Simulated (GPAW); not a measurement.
Set up this calculation in GPAW 26.7.0, as an ASE script.

* Task: single point
* Functional: RPBE
* Potentials or basis: the program's PAW data sets (release 1.2.1) made for this functional
* Cutoff: 600 eV
* Basis: pw
* k mesh: 7 × 7 × 7
* Occupations: gaussian, width 0.1 eV
* Spin: no spin polarisation
* Maxiter: 150

The structure of AgBr lies in AgBr.xyz:

```xyz
2
Lattice="3.6040670000 0.0000000000 0.0000000000 0.0000000000 3.6040670000 0.0000000000 0.0000000000 0.0000000000 3.6040670000" Properties=species:S:1:pos:R:3 pbc="T T T"
Ag     0.0000000000      0.0000000000      0.0000000000
Br     1.8020335000      1.8020335000      1.8020335000
```

Measurements of this composition are mostly on another form, of space group No. 225.

One way to write it, as run:

run.py

```python
from ase.dft.bandgap import bandgap
from ase.io import read, write
from ase.units import Bohr, GPa
from gpaw import GPAW, PW
from gpaw.elf import elf_from_dft_calculation

atoms = read('AgBr.xyz')

calc = GPAW(mode=PW(600),
            xc='RPBE',
            kpts={'size': (7, 7, 7), 'gamma': True},
            occupations={'name': 'methfessel-paxton', 'order': 0, 'width': 0.1},
            nbands=23,
            convergence={'density': 1e-05, 'energy': 1e-05},
            maxiter=150,
            txt='gpaw.txt')
atoms.calc = calc
energy = atoms.get_potential_energy()
forces = atoms.get_forces()
stress = atoms.get_stress()
calc.write('gs.gpw')
write('result.traj', atoms)
print(f'Energy: {energy:.6f} eV')
print('Forces (eV/A):')
print(forces.round(4))
print('Stress (GPa):', (stress / GPa).round(3))
print('Fermi level:', round(calc.get_fermi_level(), 4), 'eV')
print(f'Gap: {bandgap(calc)[0]:.4f} eV, direct: {bandgap(calc, direct=True)[0]:.4f} eV')

# fields on the real-space grid
write('density.cube', atoms, data=calc.get_pseudo_density() * Bohr**3)
write('potential.cube', atoms, data=calc.get_electrostatic_potential())
write('elf.cube', atoms, data=elf_from_dft_calculation(calc).data)
```

Potentials or basis: the program's PAW data sets (release 1.2.1) made for this functional, pw.

Launch:

```console
$ OMP_NUM_THREADS=1 python run.py
```

Results of the run:

```json
{
  "Pressure": "2.6 GPa",
  "Band gap on the k mesh": "0.30 eV, indirect (least direct gap 1.53 eV)"
}
```

Caveat: an odd mesh through Γ misses points on the zone boundary, where band edges often lie.

It took 14 s on 1 thread of Arm Neoverse V1, on a shared host, peak memory 0.15 GiB.
